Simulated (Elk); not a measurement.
Semilocal against TB-mBJ bands of ZnO (P6_3mc)

```
Zn O
1.0
     3.24931    0.00000    0.00000
    -1.62465    2.81398    0.00000
     0.00000    0.00000    5.20571
Zn O
2 2
Direct
  0.33333 0.66667 0.50000
  0.66667 0.33333 0.00000
  0.66667 0.33333 0.37901
  0.33333 0.66667 0.87901
```

Conventional cell: a = 3.249 Å, b = 3.249 Å, c = 5.206 Å, α = 90.00°, β = 90.00°, γ = 120.00°. Zn (atom 1) has 4 O at 1.97 to 1.98 Å as nearest neighbours. Around O (atom 3) lie 4 Zn at 1.97 to 1.98 Å.

Unless marked otherwise, the numbers come from LDA, all-electron APW+lo in Elk 11.2.3 with local patches, scalar-relativistic. k mesh 8×8×4, Fermi-Dirac smearing of 0.027 eV, RKmax 7.5. Cell and positions are as listed in the database, not relaxed.

(1) The LDA gap on a 10×10×6 mesh is 0.739 eV. What does the TB-mBJ potential give (10×10×6 mesh)?

(2) How do the optical peaks compare (independent particles; heights depend on the line widths given, and the highest peak can be another feature in each run)?

(3) How do the band masses compare? Directions are Cartesian, branches that no parabola fits are left out, and branches are counted from each run's own edge, so equal numbers needn't be the same band.

(4) How do the TB-mBJ gap and conduction levels move with ln V (eV, read on the k mesh of the ground-state run, against the valence maximum; volume scaled by ±3 % with shape and fractional positions held)?

Results:

(1) 2.611 eV with c = 1.408; the least direct gap is 2.611 eV.

(2) LDA:

- Window top: 20 eV
- Line width: 0.1088 eV
- Further gaussian width: 0.3 eV
- Highest eps2 peak energy x: 10.33 eV
- Highest eps2 peak height x: 4.64
- Highest eps2 peak energy z: 12.22 eV
- Highest eps2 peak height z: 4.748

TB-mBJ:

```
Window top                            : 20 eV
Line width                            : 0.1088 eV
Further gaussian width                : 0.3 eV
Highest eps2 peak energy x            : 12.45 eV
Highest eps2 peak height x            : 3.314
Highest eps2 peak energy z            : 14.41 eV
Highest eps2 peak height z            : 3.624
Refractive index at 1 eV, x-polarised : 1.767
Refractive index at 2 eV, x-polarised : 1.817
```

(3) LDA:

```json
{"Band gap": "0.739 eV"}
```

```
      side  k a (r.l.u.)  k b (r.l.u.)  k c (r.l.u.)  direction  number  level from edge (eV)  band mass (mₑ)
   valence             0             0             0          x       2                     0          -0.148
   valence             0             0             0          x       1                     0           -2.66
conduction             0             0             0          x       1                     0           0.135
   valence             0             0             0          z       3                -0.071          -0.149
   valence             0             0             0          z       2                     0           -2.84
   valence             0             0             0          z       1                     0           -2.84
conduction             0             0             0          z       1                     0           0.137
   valence             0             0             0        x+y       2                     0          -0.148
   valence             0             0             0        x+y       1                     0           -2.66
conduction             0             0             0        x+y       1                     0           0.135
   valence             0             0             0      x+y+z       3                -0.071          -0.399
   valence             0             0             0      x+y+z       2                     0          -0.218
   valence             0             0             0      x+y+z       1                     0           -2.72
conduction             0             0             0      x+y+z       1                     0           0.136
```

TB-mBJ:

| Quantity | Value |
| --- | --- |
| Band gap | 2.611 eV |

```csv
side,k a (r.l.u.),k b (r.l.u.),k c (r.l.u.),direction,number,level from edge (eV),band mass (mₑ)
valence,0,0,0,x,3,-0.07,-3.25
valence,0,0,0,x,2,0,-0.441
valence,0,0,0,x,1,0,-3.01
conduction,0,0,0,x,1,0,0.331
valence,0,0,0,z,3,-0.07,-0.423
valence,0,0,0,z,2,0,-3.28
valence,0,0,0,z,1,0,-3.28
conduction,0,0,0,z,1,0,0.324
valence,0,0,0,x+y,3,-0.07,-3.25
valence,0,0,0,x+y,2,0,-0.441
valence,0,0,0,x+y,1,0,-3.01
conduction,0,0,0,x+y,1,0,0.331
valence,0,0,0,x+y+z,3,-0.07,-1.01
valence,0,0,0,x+y+z,2,0,-0.62
valence,0,0,0,x+y+z,1,0,-3.1
conduction,0,0,0,x+y+z,1,0,0.329
```

(4) 

* Gap slope: -0.8524 eV
* TB-mBJ c slope: -0.1062

```
 name  level slope (eV)
Gamma             -0.85
    M             -3.97
    A              -2.1
    L             -1.36
```

Known limits: TB-mBJ has no energy functional, levels alone carry meaning; semilocal gaps are low, and what follows the gap (onsets, screening, light masses) shifts with it; filled d bands lie too high at this level, so their transitions start too early; this read-out of Elk was held against a second program or published values on a few crystals only; spectra summed at the mesh points alone; narrow gap on a mesh point, low-energy response too large; without spin-orbit coupling, bands that meet at the valence top are not the light and heavy holes of experiment; TB-mBJ tends to narrow bands, so its masses often come out heavy.

Timing: 9 timed runs behind this (inputs of 4 atoms) needed 2.1 to 93 s of wall time each (median 19 s), on 2 threads of Intel Xeon 6975P-C (Granite Rapids). Launch command: `OMP_NUM_THREADS=2 elk`. The hosts were shared with other jobs.
